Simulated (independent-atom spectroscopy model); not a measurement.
Ba₂ZnN₂: photoelectron survey

Material: Ba₂ZnN₂, density 5.432 g/cm³ (from a cell in the Crystallography Open Database). Simulated survey. Each area is atoms × Dirac-Hartree-Slater cross section × dipole angular factor (unpolarised light) × TPP-2M mean free path, with flat transmission and tabulated elemental binding energies, so there are no chemical shifts. The TPP-2M gap parameter is set to 0, which shortens the paths if the solid is an insulator. Listed are full shells bound by more than 14 eV, with kinetic energy above 150 eV and area above 1 % of the strongest (a doublet is listed only if both partners pass the cuts on binding and kinetic energy, and then whole if its stronger partner passes 1 %); Auger lines and the 2s levels of N, O and F are left out, and shallow levels are bands in real solids.

Input settings:

```yaml
task: "xps"
elements: ["Ba", "Zn", "N"]
counts: [2, 1, 2]
density: 5.432   # g/cm^3
photon_energy: 1253.6   # eV
source_analyser_angle: 54.7   # deg
valence_electrons: 26
tpp_gap_parameter: 0.0   # eV
```

Conditions: photon energy 1253.6 eV, 54.7° between source and analyser.

| binding energy (eV) | assignment | relative intensity |
| --- | --- | --- |
| 14.8 | Ba 5p3/2 | 2.8 |
| 17.0 | Ba 5p1/2 | 1.4 |
| 30.3 | Ba 5s | 1.4 |
| 88.6 | Zn 3p3/2 | 6.8 |
| 89.9 | Ba 4d5/2 | 25.4 |
| 91.4 | Zn 3p1/2 | 3.5 |
| 92.6 | Ba 4d3/2 | 17.5 |
| 139.8 | Zn 3s | 3.4 |
| 178.6 | Ba 4p3/2 | 16.8 |
| 192.0 | Ba 4p1/2 | 8.0 |
| 253.5 | Ba 4s | 6.5 |
| 401.6 | N 1s | 11.2 |
| 780.5 | Ba 3d5/2 | 100.0 |
| 795.7 | Ba 3d3/2 | 67.2 |
| 1021.8 | Zn 2p3/2 | 23.4 |
| 1044.9 | Zn 2p1/2 | 11.3 |

Q: How do the shares of the listed intensity compare with the atomic fractions?

A: Ba: 80.6 % of the intensity, 40.0 % of the atoms; Zn: 15.8 % of the intensity, 20.0 % of the atoms; N: 3.6 % of the intensity, 40.0 % of the atoms. Subshell cross sections and mean free paths differ from peak to peak.
